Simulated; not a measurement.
# VPt3: do energies and stresses tell the same story?

Method: DFT PBE, scalar-relativistic, plane waves, PAW.

Plane waves to 420 eV, a k mesh through Γ of 12×12×12 on the computed 4-atom cell and Gaussian smearing (0.10 eV); collinear spin from starting moments 1.6 0 0 0 μB.

Relaxed cell: Pm-3m, a = 3.919 Å, b = 3.919 Å, c = 3.919 Å, α = 90.00°, β = 90.00°, γ = 90.00°, 4 atoms in the primitive cell. Whether it is the stable form of this composition wasn't checked.

Energies at zero smearing and pressures from the stress tensor, at volumes with shape and atoms relaxed:
```csv
V (Å³/atom),E − E(first) (meV/atom),P (GPa)
13.242,0.00,42.55
13.694,-99.88,28.85
14.145,-164.52,17.44
14.597,-199.76,7.94
15.048,-210.50,0.03
15.500,-200.89,-6.52
15.951,-174.53,-11.92
16.553,-118.32,-17.68
```

Question: Check P = −dE/dV between neighbouring volumes, and get the bulk modulus from the pressures alone.

Answer: With 1 eV/Å³ = 160.2 GPa:
```json
{"middle V (Å³/atom)": "13.468", "−ΔE/ΔV (GPa)": "35.447", "mean P (GPa)": "35.701"}
{"middle V (Å³/atom)": "13.920", "−ΔE/ΔV (GPa)": "22.940", "mean P (GPa)": "23.147"}
{"middle V (Å³/atom)": "14.371", "−ΔE/ΔV (GPa)": "12.506", "mean P (GPa)": "12.690"}
{"middle V (Å³/atom)": "14.823", "−ΔE/ΔV (GPa)": "3.811", "mean P (GPa)": "3.984"}
{"middle V (Å³/atom)": "15.274", "−ΔE/ΔV (GPa)": "-3.410", "mean P (GPa)": "-3.243"}
{"middle V (Å³/atom)": "15.725", "−ΔE/ΔV (GPa)": "-9.355", "mean P (GPa)": "-9.216"}
{"middle V (Å³/atom)": "16.252", "−ΔE/ΔV (GPa)": "-14.962", "mean P (GPa)": "-14.797"}
```

The two differ by 0.25 GPa at most. The mean of two end pressures misses the average over a step by about ΔV² P″/12, up to 0.20 GPa here; with that taken off 0.07 GPa remains. The stress is the derivative of the free energy, not of the energy at zero smearing, and with free energies 0.01 GPa remains. The largest site moment goes from 1.30 to 1.61 μB along the series, which bends P(V). Around V = 15.048 Å³/atom, the two neighbours give B = −V ΔP/ΔV = 15.048 × 14.45 / 0.903 = 240.9 GPa, against B0 = 238.9 GPa from the Birch–Murnaghan fit of the energies.

Spin-orbit coupling is left out, which matters for the bands of heavy elements.

Only this magnetic start was tried.

Cost: 9 runs of about 4 core-minutes in all, on Intel Xeon 6975P-C (Granite Rapids) (shared hosts).